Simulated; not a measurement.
Runs of the program on InPt3 (Yixunite). It takes space group Pm-3m (No. 221, cubic). The conventional cell has a = 3.988 Å, b = 3.988 Å, c = 3.988 Å, α = 90.00°, β = 90.00°, γ = 90.00°. Around Pt (site symmetry 4/mmm) lie 8 Pt at 2.82 Å and 4 In at 2.82 Å. In (site symmetry m-3m) is surrounded by 12 Pt at 2.82 Å.

```tsv
task	level	cell	cutoff (eV)	gap on the mesh (eV)	pressure (GPa)	V0 of scaled cells (Å³/atom)	relaxed volume (Å³/atom)	B0 (GPa)
equation of state	PBEsol	as given	420	-	-	15.92	-	228
relaxation of cell and atoms	PBEsol+D3(BJ)	relaxed	420	none	0.0	-	(b)	-
relaxation of cell and atoms	PBEsol+D4	relaxed	420	none	0.0	-	15.67	-
equation of state	LDA	as given	420	-	-	(c)	-	246
equation of state	r2SCAN	as given	500	-	-	(a)	-	220
```

Alike in all rows: potentials or basis built-in PAW; no spin polarisation; k mesh 7 × 7 × 7; smearing fermi-dirac 0.05 eV.

Problem. Fill in the values left out.

Solution. (a) 16.17; (b) 15.45; (c) 15.58.

Caveats: the PAW data sets come from PBE, with cores solved anew for the run's functional, which leaves a small shift of forces and pressure; the plane-wave basis is chosen anew once the cell has moved, so the energies of steps on either side of that aren't comparable (some runs); pairwise dispersion overbinds metals, which lowers pressure and volume (some runs).

A k mesh can miss the band edges, and the runs leave out spin-orbit coupling on In, Pt.

A gap of «none» marks a metal or a gap under the smearing width.

Not every run made on this cell is shown here.

Wall-clock times with 4 atoms in the input: PBEsol+D3(BJ) cell relaxation, 7.7 s on 2 threads; PBEsol+D4 cell relaxation, 8.3 s on 2 threads; LDA equation of state, 11 s on 2 threads; PBEsol equation of state, 15 s on one thread; r2SCAN equation of state, 23 s on 2 threads. They ran on various AMD EPYC, Arm Neoverse and Intel Xeon processors. This isn't a like-for-like benchmark. The hosts were shared, so the times are rough. The program was a development build.
